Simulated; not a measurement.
**Stress against strain in CdF2**

```xyz
3
Lattice="0.0000 2.6940 2.6940 2.6940 0.0000 2.6940 2.6940 2.6940 0.0000" Properties=species:S:1:pos:R:3 pbc="T T T"
Cd    0.0000    0.0000    0.0000
F     1.3470    1.3470    1.3470
F     4.0410    4.0410    4.0410
```

Atom numbers follow the list: Cd1, F2, F3.

The cell comes from COD entry 9009006, which wasn't checked; take it as a given geometry.

Level of theory: DFT, LDA, all-electron LAPW, scalar-relativistic.

The runs use a Γ-centred 8×8×8 k mesh, Fermi–Dirac smearing of 0.02 eV, basis error target 1 meV/atom, no spin polarisation.

The strain is applied along the Cartesian axes of the cell as listed (the other components stay zero). Fractional coordinates are held (clamped ions).

σ is the change of stress from the unstrained cell, whose pressure is -5.67 GPa (positive in compression); in σ tension is positive, so slopes are stress–strain coefficients at that pressure.

Only quantities that a quadratic follows smoothly over the whole series are listed; rougher ones are left out.

```csv
εxx = εyy,σzz (GPa),σxx (GPa)
-0.0200,-2.86,-5.20
-0.0100,-1.32,-2.47
0.0000,0.00,0.00
0.0200,2.07,4.25
```

Q: Fit the series and read off the stiffness at zero strain.

A: Least-squares fits y = p0 + p1 x + p2 x² to the rows give σzz (GPa): p1 = 123, p2 = -1000; σxx (GPa): p1 = 236, p2 = -1200. So 2 C12 = 123 GPa and C11 + C12 = 236 GPa.

Q: One run, at εxx = εyy = 0.0100, is withheld. Predict its row.

A: The fits give 1.14, 2.25; the run gave 1.12, 2.23.

Run times: 5 timed runs behind this (inputs of 3 atoms) took 17 to 27 s of wall time each (median 26 s), on one thread of Arm Neoverse V2. Launch command: `dft run input.yaml --threads 1 --pin off --max-ram 4096MiB --backend cpu --events-out ev --progress --plain --runs-dir out`. The hosts were shared with other jobs. The program was a development build.
